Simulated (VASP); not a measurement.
# Cu₃N: convergence, response to an epitaxial strain

Cu₃N, Pm-3m (no. 221), 4 atoms in the cell. PBE, relaxations at fixed in-plane lattice; PAW potentials Cu, N (PBE set). VASP 6.6.1.

Wanted: D ln c / d ln a, c relaxed at each in-plane lattice within 0.03 d ln c / d ln a; biaxial modulus within 3 %.

D ln c / d ln a, c relaxed at each in-plane lattice: «no result» marks runs set aside, mostly because c didn't follow the strain when the relaxation stopped at once.

The series start from Cutoff ENCUT (eV): 550; k mesh: 5 × 5 × 5; EDIFFG: -0.002; Largest in-plane strain: 0.02. Each series keeps the choices made before it, and each single choice may use up half of a tolerance. Times cover all steps of a run.

## Cutoff ENCUT (eV)

| Cutoff ENCUT (eV) | D ln c / d ln a, c relaxed at each in-plane lattice (d ln c / d ln a) | Biaxial modulus (GPa) |
|---|---|---|
| 350 | -0.431 | 303 |
| 400 | -0.446 | 285.4 |
| 450 | -0.451 | 275.7 |
| 500 | -0.453 | 269.4 |
| 550 | -0.454 | 267.8 |
| 600 | -0.455 | 268.3 |
| 700 (reference) | -0.452 | 269.1 |

Chosen: 500, the loosest value from which every tighter one stays within half of the tolerance.

## k mesh

| k mesh | D ln c / d ln a, c relaxed at each in-plane lattice (d ln c / d ln a) | Biaxial modulus (GPa) |
|---|---|---|
| 3 × 3 × 3 | -0.467 | 271.4 |
| 4 × 4 × 4 | -0.453 | 269.2 |
| 5 × 5 × 5 | -0.453 | 269.4 |
| 6 × 6 × 6 | -0.455 | 269.6 |
| 8 × 8 × 8 (reference) | -0.455 | 269.7 |

Chosen: 3 × 3 × 3.

## EDIFFG

| EDIFFG | D ln c / d ln a, c relaxed at each in-plane lattice (d ln c / d ln a) | Biaxial modulus (GPa) |
|---|---|---|
| -0.05 | -0.470 | 271.2 |
| -0.02 | -0.470 | 271.2 |
| -0.01 | -0.470 | 271.2 |
| -0.005 | -0.460 | 271.7 |
| -0.002 | -0.467 | 271.4 |
| -0.0005 (reference) | -0.467 | 271.5 |

Chosen: -0.05.

The chosen run and the next tighter one took the same steps, so the threshold itself isn't tested here.

## Largest in-plane strain

| Largest in-plane strain | D ln c / d ln a, c relaxed at each in-plane lattice (d ln c / d ln a) | Biaxial modulus (GPa) |
|---|---|---|
| 0.03 | -0.472 | 274.2 |
| 0.02 (reference) | -0.470 | 271.2 |
| 0.01 | no result | no result |
| 0.005 | no result | no result |

Chosen: 0.03, the loosest value from which every tighter one stays within half of the tolerance (runs without a result left aside).

## All choices together

| Input | D ln c / d ln a, c relaxed at each in-plane lattice (d ln c / d ln a) | Biaxial modulus (GPa) |
|---|---|---|
| only the atoms relax, so c stays (naive) | 0.000 | 292.4 |
| chosen settings | -0.472 | 274.2 |
| reference settings throughout | -0.455 | 269.1 |

The tolerance is met.

## The input

INCAR.step1:
```
SYSTEM = Cu3N
PREC = Accurate
ENCUT = 500
EDIFF = 1E-8
ISMEAR = 0
SIGMA = 0.05
LREAL = .False.
LASPH = .True.
NELM = 100
ALGO = Normal
LWAVE = .False.
LCHARG = .False.
IBRION = 2
NSW = 60
ISIF = 3
EDIFFG = -0.002
POTIM = 0.5
KPAR = 4
```

INCAR.step2, as INCAR.step1 but for:
```
- EDIFFG = -0.002
+ EDIFFG = -0.05
+ LATTICE_CONSTRAINTS = .FALSE. .FALSE. .TRUE.
```

KPOINTS:
```
Automatic mesh
0
Gamma
  3 3 3
  0 0 0
```

POSCAR.step1:
```
Cu3N
1.0
    3.8070000000      0.0000000000      0.0000000000
    0.0000000000      3.8070000000      0.0000000000
    0.0000000000      0.0000000000      3.8070000000
Cu N
3 1
Direct
    0.0000000000      0.0000000000      0.5000000000
    0.0000000000      0.5000000000      0.0000000000
    0.5000000000      0.0000000000      0.0000000000
    0.0000000000      0.0000000000      0.0000000000
```

POSCAR.step2:
```
Cu3N
1.0
    3.8245569469      0.0000000000      0.0000000000
    0.0000000000      3.8245569469      0.0000000000
    0.0000000000      0.0000000000      3.8245569469
Cu N
3 1
Direct
    0.0000000000      0.0000000000      0.5000000000
    0.0000000000      0.5000000000      0.0000000000
    0.5000000000      0.0000000000      0.0000000000
    0.0000000000      0.0000000000      0.0000000000
```

POSCAR.step4:
```
Cu3N
1.0
    3.7098202385      0.0000000000      0.0000000000
    0.0000000000      3.7098202385      0.0000000000
    0.0000000000      0.0000000000      3.8245569469
Cu N
3 1
Direct
    0.0000000000      0.0000000000      0.5000000000
    0.0000000000      0.5000000000      0.0000000000
    0.5000000000      0.0000000000      0.0000000000
    0.0000000000      0.0000000000      0.0000000000
```

POSCAR.step6:
```
Cu3N
1.0
    3.7671885927      0.0000000000      0.0000000000
    0.0000000000      3.7671885927      0.0000000000
    0.0000000000      0.0000000000      3.8245569469
Cu N
3 1
Direct
    0.0000000000      0.0000000000      0.5000000000
    0.0000000000      0.5000000000      0.0000000000
    0.5000000000      0.0000000000      0.0000000000
    0.0000000000      0.0000000000      0.0000000000
```

POSCAR.step8:
```
Cu3N
1.0
    3.8819253011      0.0000000000      0.0000000000
    0.0000000000      3.8819253011      0.0000000000
    0.0000000000      0.0000000000      3.8245569469
Cu N
3 1
Direct
    0.0000000000      0.0000000000      0.5000000000
    0.0000000000      0.5000000000      0.0000000000
    0.5000000000      0.0000000000      0.0000000000
    0.0000000000      0.0000000000      0.0000000000
```

POSCAR.step10:
```
Cu3N
1.0
    3.9392936553      0.0000000000      0.0000000000
    0.0000000000      3.9392936553      0.0000000000
    0.0000000000      0.0000000000      3.8245569469
Cu N
3 1
Direct
    0.0000000000      0.0000000000      0.5000000000
    0.0000000000      0.5000000000      0.0000000000
    0.5000000000      0.0000000000      0.0000000000
    0.0000000000      0.0000000000      0.0000000000
```

Commands (each step's output is kept before the next begins):
```
cat potpaw_PBE.64/Cu/POTCAR potpaw_PBE.64/N/POTCAR > POTCAR
cp INCAR.step1 INCAR
cp POSCAR.step1 POSCAR
mpirun -np 4 vasp_std > vasp.out
# POSCAR: the relaxed cell with a and b scaled by 1
cp INCAR.step2 INCAR
cp POSCAR.step2 POSCAR
mpirun -np 4 vasp_std > vasp.out
cp CONTCAR POSCAR
mpirun -np 4 vasp_std > vasp.out
# POSCAR: the relaxed cell with a and b scaled by 0.97
cp POSCAR.step4 POSCAR
mpirun -np 4 vasp_std > vasp.out
cp CONTCAR POSCAR
mpirun -np 4 vasp_std > vasp.out
# POSCAR: the relaxed cell with a and b scaled by 0.985
cp POSCAR.step6 POSCAR
mpirun -np 4 vasp_std > vasp.out
cp CONTCAR POSCAR
mpirun -np 4 vasp_std > vasp.out
# POSCAR: the relaxed cell with a and b scaled by 1.015
cp POSCAR.step8 POSCAR
mpirun -np 4 vasp_std > vasp.out
cp CONTCAR POSCAR
mpirun -np 4 vasp_std > vasp.out
# POSCAR: the relaxed cell with a and b scaled by 1.03
cp POSCAR.step10 POSCAR
mpirun -np 4 vasp_std > vasp.out
cp CONTCAR POSCAR
mpirun -np 4 vasp_std > vasp.out
```

The chosen input took VASP 6.6.1 62 s on 4 cores (Intel Xeon 6975P-C (Granite Rapids)), a shared host.

## An input that fails: the whole cell relaxes, so the strain is gone

It runs to its end, but against the unchanged starting input it is off by 0.455 d ln c / d ln a in the D ln c / d ln a, c relaxed at each in-plane lattice, 100 % in the biaxial modulus.

Changes against the starting input:
```
(steps 2 and 3 and 4 and 5 and 6 and 7 and 8 and 9 and 10 and 11)
- LATTICE_CONSTRAINTS = .FALSE. .FALSE. .TRUE.
```
